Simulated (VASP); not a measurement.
Runs of VASP 6.6.1 on EuFe2As2. The structure is tetragonal, space group I4/mmm (No. 139). The conventional cell has a = 3.906 Å, b = 3.906 Å, c = 12.125 Å, α = 90.00°, β = 90.00°, γ = 90.00°. Eu (site symmetry 4/mmm) has 8 As at 3.23 Å and 8 Fe at 3.61 Å as nearest neighbours. Fe (site symmetry -4m2) is surrounded by 4 As at 2.38 Å. As (site symmetry 4mm) has 4 Fe at 2.38 Å as nearest neighbours. 

```tsv
potentials or basis	k mesh	cutoff (eV)	gap on the mesh (eV)	pressure (GPa)	moment (μB)	largest force (eV/Å)
VASP PAW PBE potentials, release 64 (Eu, Fe, As)	17 × 17 × 17	520	none	-8.9	8.37	1.18
VASP PAW PBE potentials, release 64 (Eu, Fe_sv, As_d)	12 × 12 × 12	600	none	-9.9	(a)	1.22
VASP PAW PBE potentials, release 64 (Eu, Fe, As)	12 × 12 × 12	700	none	-8.9	8.37	1.18
VASP PAW PBE potentials, release 64 (Eu, Fe, As)	12 × 12 × 12	500	none	-8.9	8.37	1.18
```

Alike in all rows: task electric field gradients; level PBEsol+U; spin collinear, ferromagnetic start; Eu f U = 6.0 eV; cell as given; smearing fermi-dirac 0.05 eV.

**Question.** Estimate the missing entries.

**Answer.** (a) 8.40.

Caveats: the PAW data sets were made with another functional, which shifts forces and pressure a little; spin-orbit coupling is left out, which moves the levels of the heavy elements; only a ferromagnetic start was run, and an antiferromagnetic order may lie lower in energy.

A k mesh can miss the band edges, and the runs leave out spin-orbit coupling on As, Eu.

A gap of «none» marks a metal or a gap under the smearing width.

The runs don't all hold the same shells in valence.

Timing: 4 timed runs behind this (inputs of 5 atoms) took 51 min to 1.7 h of wall time each, on one MPI rank of Intel Xeon 6975P-C (Granite Rapids). Launch command: `mpirun -np 1 vasp_std > vasp.out`. The hosts were shared, so the times are rough.
